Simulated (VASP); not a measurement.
Wanted: the native input for a VASP 6.6.1 run.

| Quantity | Value |
| --- | --- |
| Task | band structure |
| Functional | LDA |
| Potentials or basis | VASP PAW LDA potentials, release 64 (Hg, S) |
| Cutoff | 520 eV |
| k mesh | 8 × 8 × 4 |
| Occupations | gaussian, width 0.02 eV |
| Spin | no spin polarisation |
| Ladder | free |
| Further INCAR settings | ALGO = Normal; EDIFF = 1e-06; NBANDS = 36 |

The system is HgS.

```
Hg S
1.0
     4.14500    0.00000    0.00000
    -2.07250    3.58968    0.00000
     0.00000    0.00000    9.49600
Hg S
3 3
Direct
  0.28020 0.28020 0.00000
  0.00000 0.71980 0.33333
  0.71980 0.00000 0.66667
  0.51110 0.51110 0.50000
  0.00000 0.48890 0.83333
  0.48890 0.00000 0.16667
```

Measurements of this composition are mostly on another form, of space group No. 152.

These files were run (other wordings do the same):

POSCAR

```
HgS
1.0
    4.1450000000      0.0000000000      0.0000000000
   -2.0725000000      3.5896752987      0.0000000000
    0.0000000000      0.0000000000      9.4960000000
Hg S
3 3
Direct
    0.2802000000      0.2802000000      0.0000000000
    0.0000000000      0.7198000000      0.3333333333
    0.7198000000      0.0000000000      0.6666666667
    0.5111000000      0.5111000000      0.5000000000
    0.0000000000      0.4889000000      0.8333333333
    0.4889000000      0.0000000000      0.1666666667
```

INCAR.step1

```
PREC = Accurate
ENCUT = 520
EDIFF = 1E-6
ISMEAR = 0
SIGMA = 0.02
LREAL = False
LASPH = True
NELM = 80
ALGO = Normal
ISIF = 2
LWAVE = False
LCHARG = True
GGA = CA
NBANDS = 36
KPAR = 2
```

KPOINTS.step1

```
Automatic mesh
0
Gamma
  8 8 4
```

INCAR.step2

```
PREC = Accurate
ENCUT = 520
EDIFF = 1E-6
ISMEAR = 0
SIGMA = 0.05
LREAL = False
LASPH = True
NELM = 80
ALGO = Normal
ISIF = 2
LWAVE = False
LCHARG = False
GGA = CA
NBANDS = 36
ICHARG = 11
KPAR = 2
```

KPOINTS.step2

```
path GMKGALHA,LM,KH
20
line-mode
reciprocal
 0.0000000000  0.0000000000  0.0000000000  G
 0.5000000000  0.0000000000  0.0000000000  M

 0.5000000000  0.0000000000  0.0000000000  M
 0.3333333333  0.3333333333  0.0000000000  K

 0.3333333333  0.3333333333  0.0000000000  K
 0.0000000000  0.0000000000  0.0000000000  G

 0.0000000000  0.0000000000  0.0000000000  G
 0.0000000000  0.0000000000  0.5000000000  A

 0.0000000000  0.0000000000  0.5000000000  A
 0.5000000000  0.0000000000  0.5000000000  L

 0.5000000000  0.0000000000  0.5000000000  L
 0.3333333333  0.3333333333  0.5000000000  H

 0.3333333333  0.3333333333  0.5000000000  H
 0.0000000000  0.0000000000  0.5000000000  A

 0.5000000000  0.0000000000  0.5000000000  L
 0.5000000000  0.0000000000  0.0000000000  M

 0.3333333333  0.3333333333  0.0000000000  K
 0.3333333333  0.3333333333  0.5000000000  H
```

Potentials or basis: VASP PAW LDA potentials, release 64 (Hg, S).

Run with:

```bash
$ cat potpaw_LDA.64/Hg/POTCAR potpaw_LDA.64/S/POTCAR > POTCAR
$ cp INCAR.step1 INCAR
$ cp KPOINTS.step1 KPOINTS
$ mpirun -np 2 vasp_std > vasp.out
$ cp INCAR.step2 INCAR
$ cp KPOINTS.step2 KPOINTS
$ mpirun -np 2 vasp_std > vasp.out
```

Results of the run:

```
Band gap on the k mesh  : 1.31 eV, indirect (least direct gap 1.34 eV)
Band gap along the path : 1.31 eV, indirect (least direct gap 1.34 eV)
```

Caveat: the log is that of the step along the path at fixed density, whose energy, stress, charges and moments have no meaning; spin-orbit coupling is left out, which moves the levels of the heavy elements.

Run time: 2.6 min on 2 MPI ranks on Intel(R) Xeon(R) Platinum 8488C (Sapphire Rapids), on a shared host, peak memory 0.7 GiB a rank.
